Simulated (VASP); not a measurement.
Crystal: NiTe (Imgreite).

```xyz
4
Lattice="3.9570 0.0000 0.0000 -1.9785 3.4269 0.0000 0.0000 0.0000 5.3540" Properties=species:S:1:pos:R:3 pbc="T T T"
Te    1.9785    1.1423    4.0155
Te    0.0000    2.2846    1.3385
Ni    0.0000    0.0000    2.6770
Ni    0.0000    0.0000    0.0000
```

```yaml
Program: VASP 6.6.1
Task: single point
Functional: PBE
Potentials_or_basis: VASP PAW PBE potentials, release 64 (Te, Ni)
Cutoff: 520 eV
k_mesh: 8 × 8 × 5
Occupations: fermi-dirac, width 0.05 eV
Spin: collinear spin, ferromagnetic start
Starting_moments: "[0.0, 0.0, 1.0, 1.0] μB"
```

On this cell: pressure 2.8 GPa; largest force under 0.003 eV/Å; net moment 0.00 μB per cell; band gap on the k mesh none (metal or under the smearing width).

The same run follows on a disturbed copy (atoms moved at random, drawn with an rms of 0.05 Å):

```
Te Ni
1.0
     3.95700    0.00000    0.00000
    -1.97850    3.42686    0.00000
     0.00000    0.00000    5.35400
Te Ni
2 2
Direct
  0.66987 0.33497 0.75842
  0.33364 0.65882 0.25850
  0.00269 0.00894 0.49649
  0.01088 0.00851 0.00461
```

Problem. What changes?

Solution. The energy (extrapolated to zero smearing) moves by +4.6 meV/atom; pressure 3.0 GPa; largest force 0.355 eV/Å; net moment 0.00 μB per cell; band gap on the k mesh none (metal or under the smearing width).

Forces on the atoms (eV/Å):
```
Te   0.022  0.047 -0.108
Te  -0.047  0.308 -0.131
Ni   0.058 -0.193  0.292
Ni  -0.032 -0.162 -0.053
```

Stress tensor (GPa, compression positive):
```
 3.68  0.09 -0.03
 0.09  4.24 -0.17
-0.03 -0.17  1.08
```

Of two timed runs behind this (PBE single point; inputs of 4 atoms), the shorter took 1.7 min of wall time and the longer 7 min, on one MPI rank of Intel Xeon 6975P-C (Granite Rapids). Launch command: `mpirun -np 1 vasp_std > vasp.out`. The hosts were shared, so the times are rough.
